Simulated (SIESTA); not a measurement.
HfS under changes of volume

One of the cells (17.016 Å³/atom); the others are scaled copies at fixed shape and fractional positions:

```
Hf S
1.0
     3.38520    0.00000    0.00000
    -1.69260    2.93167    0.00000
     0.00000    0.00000    3.42924
Hf S
1 1
Direct
  0.00000 0.00000 0.00000
  0.66667 0.33333 0.50000
```

The cell comes from a database or a generator and needn't be the stable form of this composition.

| Item | Value |
| --- | --- |
| Program | SIESTA 5.4.2 |
| Functional | LDA |
| Potentials or basis | PseudoDojo 0.4 standard (LDA files) |
| Basis | DZP (energy shift 0.003 Ry; two zetas on semicore shells) |
| Grid cutoff | 800 Ry |
| Energy shift | 0.003 Ry |
| k mesh | 9 × 9 × 8 |
| Occupations | fermi-dirac, width 0.05 eV |
| Spin | no spin polarisation |

```tsv
volume (Å³/atom)	energy over the lowest point (meV/atom)	pressure (GPa)
15.995	3.80	3.8
16.336	0.00	-0.2
16.676	4.31	-3.8
17.016	15.87	-7.0
17.357	?	?
17.697	57.59	-12.4
18.037	86.42	-14.7
```

Question: What does the run at 17.357 Å³/atom give?

Answer: Energy over the lowest point 33.85 meV/atom; pressure -9.9 GPa.

Worked out: A Birch-Murnaghan fit of order 3 (a polynomial in V^(-2/3)) to the other rows has its minimum at 16.32 Å³/atom with B0 = V·E''(V) = 184 GPa and B' = 4.5 at fixed shape and positions, which overstates the stiffness. It gives 33.89 meV/atom at 17.357 Å³/atom, against the run's 33.85, and -dE/dV = -9.9 GPa, against -9.9.

Energies are extrapolated to zero smearing.

Caveats: short orbitals over semicore shells can move pressures by several GPa; the basis of atomic orbitals isn't converged, which shifts pressures, moduli and gaps.

Timing: 7 timed runs behind this (LDA single point; inputs of 2 atoms) took 52 to 57 s of wall time each (median 55 s), on one thread of Arm Neoverse V1. Launch command of the longest: `siesta HfS.fdf > HfS.out 2>&1`. The hosts were shared with other jobs, which can slow a run.
